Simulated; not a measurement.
Runs of the program on Hf. The structure is cubic, space group Fm-3m (No. 225). Conventional cell: a = 4.440 Å, b = 4.440 Å, c = 4.440 Å, α = 90.00°, β = 90.00°, γ = 90.00°. Hf (site symmetry m-3m) has 12 Hf at 3.14 Å as nearest neighbours. This isn't the form of Hf at room conditions, which is hcp.

| task | level | potentials or basis | spin | k mesh | cutoff (eV) | basis error allowed | pressure (GPa) |
| --- | --- | --- | --- | --- | --- | --- | --- |
| band structure | PBEsol | all-electron LAPW, scalar-relativistic | off | 8 × 8 × 8 | 211 | 0.001 eV/atom | (a) |
| band structure | LDA | all-electron LAPW, scalar-relativistic | off | 10 × 10 × 10 | 211 | 0.001 eV/atom | -5.7 |
| band structure | PBEsol | all-electron LAPW, inner shells corrected to Dirac's equation | off | 10 × 10 × 10 | 211 | 0.001 eV/atom | -1.6 |
| band structure | PBEsol | all-electron LAPW, non-relativistic | off | 10 × 10 × 10 | 207 | 0.001 eV/atom | 2.1 |
| band structure | PBEsol | all-electron LAPW, relativistic spinors | SOC, no magnetisation | 8 × 8 × 8 | 212 | 0.001 eV/atom | (b) |
| band structure | PBEsol | all-electron PAW datasets made for the crystal | off | 10 × 10 × 10 | 400 | - | -1.7 |
| band structure | r2SCAN | all-electron LAPW, scalar-relativistic | off | 10 × 10 × 10 | 211 | 0.001 eV/atom | 2.5 |

Alike in all rows: cell as given; smearing fermi-dirac 0.05 eV.

**Question.** Fill in the values left out.

**Answer.** (a) -1.5; (b) -1.8.

Caveats: the k mesh is thin for a metal, which can move the energy by tens of meV per atom (some runs); relativity is left out, which matters for the heavier elements (some runs).

Not every run made on this cell is shown here.

Wall-clock times: LDA band structure, 7.6 s; r2SCAN band structure, 8.2 s; PBEsol band structure (4 runs), 4.5 to 20 s each; PBEsol band structure with spin-orbit coupling, 38 s. They ran on one thread of various AMD EPYC and Intel Xeon processors. Launch command: `dft run input.yaml --threads 1 --pin off --max-ram 3072MiB --backend cpu --events-out ev --progress --plain --runs-dir out`. This isn't a like-for-like benchmark. The hosts were shared, and the program was a development build.
